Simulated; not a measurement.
# ZnO under strains and displacements

Level of theory: DFT PBEsol, scalar-relativistic, plane waves, PAW.

Cutoff 420 eV; k points 9×9×4 on the computed 4-atom cell (Γ-centred); Gaussian smearing, width 0.02 eV; no spin polarisation.

Reference cell:

```
Zn O
1.0
     3.28797    0.00000    0.00000
    -1.64398    2.84746    0.00000
     0.00000    0.00000    7.13044
Zn O
2 2
Direct
  0.00000 0.00000 0.75000
  0.00000 0.00000 0.25000
  0.33333 0.66667 0.25000
  0.66667 0.33333 0.75000
```

Each variant moves atoms of this cell by the vectors given, if any (Å), and then applies a symmetric strain (tensor components, Cartesian axes). The reference cell isn't relaxed at this level. Energies are per atom at zero smearing, counted from the lowest variant. Pressure is positive in compression.

1. strain (xx yy zz yz xz xy, %) -2.65 -4.35 -3.95 0.08 0.39 -0.32; moves: Zn1 (0.076, -0.016, 0.065); Zn2 (0.165, -0.109, 0.013); O3 (-0.110, 0.066, -0.037); O4 (-0.132, 0.059, -0.041)
2. strain (xx yy zz yz xz xy, %) -0.96 -0.96 8.04 0.00 0.00 0.00
3. strain (xx yy zz yz xz xy, %) 4.25 1.94 4.87 1.15 2.00 2.00; moves: Zn1 (0.090, 0.066, -0.054); Zn2 (-0.102, -0.045, 0.054); O3 (-0.033, -0.033, -0.049); O4 (0.046, 0.012, 0.049)
4. no strain; moves: Zn1 (0.047, 0.028, 0.140)
5. strain (xx yy zz yz xz xy, %) -4.24 -4.24 1.76 0.00 0.00 0.00
6. strain (xx yy zz yz xz xy, %) 2.86 3.93 4.78 -0.65 0.46 0.33; moves: Zn1 (-0.034, -0.036, 0.072); Zn2 (0.043, 0.038, -0.043); O3 (0.003, -0.024, -0.021); O4 (-0.011, 0.022, -0.007)

```tsv
variant	ΔE (meV/atom)	P (GPa)	largest force (eV/Å)	gap on mesh (eV)	space group
1	?	?	?	?	?
2	0.0	-1.84	0.00	0.87	P6_3/mmc
3	98.9	-10.52	0.46	0.62	C2
4	12.8	-4.56	0.74	0.68	P1
5	30.0	9.03	0.00	0.77	P6_3/mmc
6	?	?	?	?	?
```

Q: Give the withheld rows.

A:
```csv
variant,ΔE (meV/atom),P (GPa),largest force (eV/Å),gap on mesh (eV),space group
1,423.1,18.57,11.51,0.72,P1
6,102.4,-10.52,0.49,0.67,P1
```

An odd mesh misses points on the zone edge, so a gap read on it can be too wide. Each cell of ZnO holds layers, and where no dispersion correction was added their binding is poorly described.

This form isn't the usual stable structure of the compound.

Time and hardware: 6 timed runs behind this (PBEsol single point; inputs of 4 atoms) took 2.1 to 16 s of wall time each (median 13 s), on one thread (processor not recorded). The program was a development build.
